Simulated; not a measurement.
# Band structure of CaMnSi

```xyz
6
Lattice="4.1814 0.0000 0.0000 0.0000 4.1814 0.0000 0.0000 0.0000 7.1429" Properties=species:S:1:pos:R:3 pbc="T T T"
Ca    2.0907    0.0000    1.1686
Ca    0.0000    2.0907    5.9743
Mn    0.0000    0.0000    3.5715
Mn    2.0907    2.0907    3.5715
Si    2.0907    0.0000    5.0843
Si    0.0000    2.0907    2.0586
```

Atoms are numbered in the order listed.

Conventional cell: a = 4.181 Å, b = 4.181 Å, c = 7.143 Å, α = 90.00°, β = 90.00°, γ = 90.00°. Around Ca (atom 1) lie 5 Si at 3.09 to 3.23 Å and 4 Mn at 3.19 Å. Around Mn (atom 3) lie 4 Si at 2.58 Å and 4 Mn at 2.96 Å. Si (atom 5) has 4 Mn at 2.58 Å as nearest neighbours.

The geometry is COD entry 1539683, unchecked; take it as a test cell.

Runs of this kind can end on a higher state of the open shell or of the magnetic order, so this needn't be the ground state of the method.

The calculation used an electronic-structure code, DFT, PBE, all-electron LAPW, scalar-relativistic.

Numerical set-up: a Γ-centred 7×7×4 k mesh, Fermi–Dirac smearing of 0.05 eV, basis error target 0.5 meV/atom, spin-polarised from start moments Mn3 4, Mn4 4 μB, ending with a cell moment of 6.67 μB.

Points in fractions of the reciprocal vectors of this cell: Γ (0, 0, 0), X (0, 0.5, 0), M (0.5, 0.5, 0), Z (0, 0, 0.5), R (0, 0.5, 0.5), A (0.5, 0.5, 0.5). The path joins them by straight lines in the order Γ–X–M–Γ–Z–R–A–Z–X; legs that retrace an earlier one aren't tabulated. Energies are in eV from the Fermi level.

(1) Metal or insulator at this level of theory?

(2) Tabulate bands 42 to 49 of the spin-up channel, counted from the lowest band of the run, along the path.

Answers

(1) No gap opens: metallic or semimetallic.

(2) 
| k (1/Å) | point | band 42 | band 43 | band 44 | band 45 | band 46 | band 47 | band 48 | band 49 |
| --- | --- | --- | --- | --- | --- | --- | --- | --- | --- |
| 0.00 | Γ | -1.31 | -0.55 | -0.55 | -0.51 | 0.23 | 0.87 | 1.52 | 2.22 |
| 0.19 |  | -1.37 | -1.03 | -0.99 | -0.05 | 0.26 | 0.79 | 1.07 | 1.88 |
| 0.38 |  | -1.62 | -1.55 | -1.39 | -0.17 | -0.01 | 0.35 | 1.39 | 1.39 |
| 0.56 |  | -1.86 | -1.80 | -1.74 | -0.82 | -0.61 | 0.59 | 1.00 | 1.97 |
| 0.75 | X | -2.01 | -1.87 | -1.87 | -0.98 | -0.98 | 0.75 | 0.75 | 2.64 |
| 0.94 |  | -1.96 | -1.76 | -1.76 | -0.96 | -0.96 | 0.42 | 0.42 | 2.30 |
| 1.13 |  | -2.06 | -1.59 | -1.59 | -0.96 | -0.96 | -0.06 | -0.06 | 1.41 |
| 1.31 |  | -1.92 | -1.54 | -1.54 | -1.11 | -1.11 | -0.29 | -0.29 | 0.82 |
| 1.50 | M | -1.56 | -1.54 | -1.54 | -1.43 | -1.43 | -0.35 | -0.35 | 0.65 |
| 1.77 |  | -1.80 | -1.80 | -1.58 | -0.89 | -0.75 | -0.32 | -0.29 | 0.75 |
| 2.03 |  | -1.86 | -1.66 | -1.62 | -0.25 | -0.17 | -0.04 | 0.00 | 1.02 |
| 2.30 |  | -1.42 | -1.33 | -1.04 | -0.21 | 0.29 | 0.69 | 0.97 | 1.19 |
| 2.57 | Γ | -1.31 | -0.55 | -0.55 | -0.51 | 0.23 | 0.87 | 1.52 | 2.22 |
| 2.68 |  | -1.31 | -0.57 | -0.57 | -0.51 | 0.07 | 0.77 | 1.60 | 2.14 |
| 2.79 |  | -1.31 | -0.60 | -0.60 | -0.51 | -0.26 | 0.58 | 1.73 | 2.01 |
| 2.90 |  | -1.31 | -0.63 | -0.63 | -0.55 | -0.51 | 0.44 | 1.83 | 1.93 |
| 3.01 | Z | -1.31 | -0.67 | -0.64 | -0.64 | -0.51 | 0.38 | 1.87 | 1.90 |
| 3.19 |  | -1.37 | -1.04 | -1.02 | -0.49 | -0.12 | 0.09 | 1.65 | 2.05 |
| 3.38 |  | -1.56 | -1.55 | -1.41 | -0.30 | -0.15 | 0.24 | 1.21 | 2.38 |
| 3.57 |  | -1.86 | -1.81 | -1.75 | -0.28 | 0.19 | 0.44 | 0.85 | 1.44 |
| 3.76 | R | -2.01 | -1.99 | -1.99 | 0.06 | 0.06 | 0.61 | 0.61 | 1.31 |
| 3.94 |  | -1.98 | -1.85 | -1.85 | -0.22 | -0.22 | 0.55 | 0.55 | 1.30 |
| 4.13 |  | -2.03 | -1.71 | -1.71 | -0.69 | -0.69 | 0.27 | 0.27 | 1.16 |
| 4.32 |  | -2.14 | -1.63 | -1.63 | -1.14 | -1.14 | -0.05 | -0.05 | 0.98 |
| 4.51 | A | -2.00 | -1.56 | -1.56 | -1.52 | -1.52 | -0.18 | -0.18 | 0.92 |
| 4.77 |  | -1.93 | -1.79 | -1.58 | -1.10 | -0.77 | -0.17 | 0.21 | 0.97 |
| 5.04 |  | -1.67 | -1.63 | -1.61 | -0.64 | -0.23 | -0.16 | 0.60 | 1.51 |
| 5.30 |  | -1.43 | -1.35 | -1.02 | -0.38 | -0.20 | -0.07 | 1.14 | 2.60 |
| 5.57 | Z | -1.31 | -0.67 | -0.64 | -0.64 | -0.51 | 0.38 | 1.87 | 1.90 |
| 5.79 |  | -1.37 | -1.02 | -1.02 | -0.44 | -0.11 | 0.17 | 1.67 | 1.97 |
| 6.01 |  | -1.57 | -1.55 | -1.40 | -0.59 | 0.29 | 0.34 | 1.29 | 1.47 |
| 6.22 |  | -1.81 | -1.80 | -1.74 | -0.89 | -0.36 | 0.56 | 0.98 | 1.80 |
| 6.44 | X | -2.01 | -1.87 | -1.87 | -0.98 | -0.98 | 0.75 | 0.75 | 2.64 |

Time and hardware: the run behind this (6 atoms in its input) took 6.6 min on 2 threads (processor not recorded). The program was a development build.
